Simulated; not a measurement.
Runs of the program on LaSi3Ir. Symmetry: I4mm, No. 107, tetragonal system. The conventional cell has a = 4.278 Å, b = 4.278 Å, c = 9.830 Å, α = 90.00°, β = 90.00°, γ = 90.00°. Ir (site symmetry 4mm) has 5 Si at 2.38 to 2.40 Å as nearest neighbours. La (site symmetry 4mm) is surrounded by 12 Si at 3.15 to 3.34 Å and 5 Ir at 3.39 Å. Si (site symmetry 4mm) has 1 Ir at 2.40 Å and 4 Si at 2.60 Å as nearest neighbours. Around Si (site symmetry 2mm) lie 2 Ir at 2.38 Å and 2 Si at 2.60 Å.

```csv
level,U,hubbard projectors,double counting,gap on the mesh (eV),pressure (GPa),relaxed volume (Å³/atom),largest force (eV/Å)
r2SCAN+U,"Ir d U = 6 eV, La f U = 6 eV",ortho-atomic (the default),fll (the default),none,0.0,18.24,0.01
r2SCAN+U,"Ir d U = 4 eV, La f U = 4 eV",ortho-atomic (the default),fll (the default),none,0.0,(a),-
r2SCAN+U,"Ir d U = 5 eV, La f U = 5 eV",ortho-atomic (the default),fll (the default),none,0.0,18.23,0.01
r2SCAN+U,"Ir d U = 1 eV, La f U = 1 eV",ortho-atomic (the default),fll (the default),none,0.0,18.16,-
r2SCAN+U,"Ir d U = 2 eV, La f U = 2 eV",ortho-atomic (the default),fll (the default),none,0.0,(b),0.01
r2SCAN,-,-,-,none,0.0,18.14,-
r2SCAN+U,"Ir d U = 3 eV, La f U = 3 eV",ortho-atomic (the default),fll (the default),none,0.0,18.20,0.01
r2SCAN+U,"Ir d U = 8 eV, La f U = 8 eV",ortho-atomic (the default),fll (the default),none,0.0,(c),0.01
```

Alike in all rows: task relaxation of cell and atoms; potentials or basis built-in PAW; no spin polarisation; cell relaxed; k mesh 9 × 9 × 9; cutoff (eV) 500; smearing fermi-dirac 0.05 eV.

Problem. Fill in the values left out.

Solution. (a) 18.21; (b) 18.18; (c) 18.28.

Caveats: the magnetic or orbital state may not be the lowest; the plane-wave basis is chosen anew once the cell has moved, so the energies of steps on either side of that aren't comparable; the PAW data sets come from PBE, with cores solved anew for the run's functional, which leaves a small shift of forces and pressure; U without spin polarisation on a metal has little footing (some runs); the U is typed as a test and isn't derived for this compound (some runs).

A k mesh can miss the band edges, and the runs leave out spin-orbit coupling on Ir, La.

A gap of «none» marks a metal or a gap under the smearing width.

Wall times with 5 atoms in the input: r2SCAN cell relaxation, 2.2 min; r2SCAN+U cell relaxation (7 runs), 2.1 to 2.5 min each. They ran on 2 threads of Arm Neoverse V1. Launch command: `dft run input.yaml --threads 2 --pin off --max-ram 5632MiB --backend cpu --events-out ev --progress --plain --runs-dir out`. Each time covers all that its run computed. The hosts were shared, so the times are rough. The program was a development build.
